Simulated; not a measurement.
Consider a crystal of AlNi in space group Fm-3m (No. 225), with Al on 4b; Ni on 4a. Recipe of this trial structure of AlNi: species swapped into a database cell of WN, with Ni on the W sites and Al on the N sites.

Level of theory: DFT PBE, scalar-relativistic, plane waves, PAW. Cutoff 420 eV, Γ-centred mesh, Gaussian smearing, no spin polarisation.

Formation energies are uncorrected and refer to the elements' standard structures at the same level.

Question: Predict the relaxed structure.

Answer:

Space group Fm-3m (No. 225). a = 4.858 Å, b = 4.858 Å, c = 4.858 Å, α = 90.00°, β = 90.00°, γ = 90.00°
```tsv
atom	site	symmetry	x	y	z
Al	4b	m-3m	0.5000	0.0000	0.0000
Ni	4a	m-3m	0.0000	0.0000	0.0000
```

It has the rock salt type. Al has 6 Ni at 2.43 Å; around Ni lie 6 Al at 2.43 Å.

Question: And its energy and gap?

Answer: The formation energy is −0.03 eV/atom. The gap on the 20×20×20 mesh of the 2-atom cell is 0 eV (a metal). The formation energy is too near zero to say whether this cell lies below the elements.

The last run used Gaussian smearing of 0.10 eV. The k mesh leaves some 4 meV/atom of noise in the energy of each metallic cell. Trial moments died out on the coarse mesh, so the last step has no spin; another magnetic start might hold. Symmetry constrained the relaxation, so the result can be a saddle point. Another cell of AlNi relaxed alike, in Pm-3m (a Materials Project cell), lies 0.63 eV/atom lower, so this cell isn't the stable form at this level.

Wall-clock times with 2 atoms in the input, where recorded: PBE single point, 3 s; PBE cell relaxation (3 runs), 12 s to 1.8 min each. They ran on one thread of Intel Xeon at 2.7 GHz. Launch command: `dft run input.yaml --threads 1 --pin off --max-ram 2560MiB --backend cpu --events-out ev --progress --plain --runs-dir out`. This isn't a like-for-like benchmark. The hosts were shared, so the times are rough. The program was a development build.
